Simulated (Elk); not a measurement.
## ZrC: Kohn–Sham core eigenvalues

```
Zr C
1.0
     0.00000    2.35643    2.35643
     2.35643    0.00000    2.35643
     2.35643    2.35643    0.00000
Zr C
1 1
Direct
  0.00000 0.00000 0.00000
  0.50000 0.50000 0.50000
```

Atom numbers follow the list: Zr1, C2.

The conventional cell has a = 4.713 Å, b = 4.713 Å, c = 4.713 Å, α = 90.00°, β = 90.00°, γ = 90.00°. Zr (atom 1) is surrounded by 6 C at 2.36 Å. C (atom 2) is surrounded by 6 Zr at 2.36 Å.

Structure from Materials Project entry mp-2795 (possibly hypothetical), not relaxed further.

Method: DFT, PBE, all-electron APW+lo, Dirac cores, scalar-relativistic bands (Elk 11.2.3 with local patches).

Sampling and basis: a Γ-centred 11×11×11 k mesh, Fermi–Dirac smearing of 0.0544 eV, R·Kmax = 8 on the mean sphere radius, lmax = 10, no spin polarisation; no run of a second program bears this one out, and levels, gaps and moments can depend on Elk's basis and start.

Levels are Kohn–Sham eigenvalues in eV below the Fermi level. Cores are solved by the Dirac equation on point nuclei, without Breit or QED terms; the bands are scalar-relativistic. These are initial-state values: measured binding energies are usually larger (except deep s levels of the heaviest atoms), while splittings and shifts carry over better.

Zr1 (sphere radius 2.41 bohr, 37.56 e inside): 1s 17810.8, 2s 2461.8, 2p1/2 2253.0, 2p3/2 2167.1, 3s 398.04, 3p1/2 320.29, 3p3/2 306.62, 3d3/2 169.59, 3d5/2 167.09
C2 (sphere radius 1.67 bohr, 4.86 e inside): 1s 264.67

Shifts from these values (positive: deeper below the Fermi level) under changes of the run:

```csv
change,Zr1 1s (eV),Zr1 3d5/2 (eV),C2 1s (eV)
volume scaled by 1.06,+0.37,+0.35,+0.16
functional AM05,-24.23,-0.01,-2.12
volume scaled by 1.03,+0.19,+0.18,+0.08
functional PBEsol,-11.81,-0.09,-1.28
```

Timing: 5 timed runs behind this (inputs of 2 atoms) needed 37 to 43 s of wall time each (median 40 s), on one thread of Arm Neoverse N1 (where recorded). Some hosts were shared, so the times are rough.
